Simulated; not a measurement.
**LDA, PBE, PBEsol and r²SCAN on Ga**

```yaml
crystal:
  lattice:
    - [1.38300, -4.02650, 0.00000]
    - [1.38300, 4.02650, 0.00000]
    - [-0.11745, 0.00000, 3.32993]
  atoms:
    - { symbol: Ga, position: [0.86900, 0.13100, 0.25000] }
    - { symbol: Ga, position: [0.13100, 0.86900, 0.75000] }
```

Atom numbers follow the list: Ga1, Ga2.

The structure is an experimental refinement, used without relaxation.

One fixed cell is solved with several functionals by full-potential LAPW, scalar-relativistically. A positive pressure means that the functional wants a larger cell.

Settings: a Γ-centred 14×14×11 k mesh, Fermi–Dirac smearing of 0.03 eV, basis error target 0.5 meV/atom, no spin polarisation.

(1) One of the runs gave P (GPa) = -1.85, force Ga1 y (eV/Å) = 0.183, lowest level at Γ above −25 eV, from the valence-band top or, without a gap, the Fermi level (eV) = -15.10. Which setting was it?
A. LDA
B. PBEsol
C. PBE
D. r²SCAN

Results:

(1) B. The full set:
```json
{"setting": "PBE", "P (GPa)": "1.76", "force Ga1 y (eV/Å)": "0.188", "lowest level at Γ above −25 eV, from the valence-band top or, without a gap, the Fermi level (eV)": "-15.14"}
{"setting": "LDA", "P (GPa)": "-3.84", "force Ga1 y (eV/Å)": "0.164", "lowest level at Γ above −25 eV, from the valence-band top or, without a gap, the Fermi level (eV)": "-15.19"}
{"setting": "PBEsol", "P (GPa)": "-1.85", "force Ga1 y (eV/Å)": "0.183", "lowest level at Γ above −25 eV, from the valence-band top or, without a gap, the Fermi level (eV)": "-15.10"}
{"setting": "r²SCAN", "P (GPa)": "-1.30", "force Ga1 y (eV/Å)": "0.203", "lowest level at Γ above −25 eV, from the valence-band top or, without a gap, the Fermi level (eV)": "-15.68"}
```

Time and hardware: 4 timed runs behind this (inputs of 2 atoms) needed 69 to 78 s of wall time each, on one thread of Intel Xeon 6975P-C (Granite Rapids), where recorded. Some hosts were shared, so the times are rough. The program was a development build.
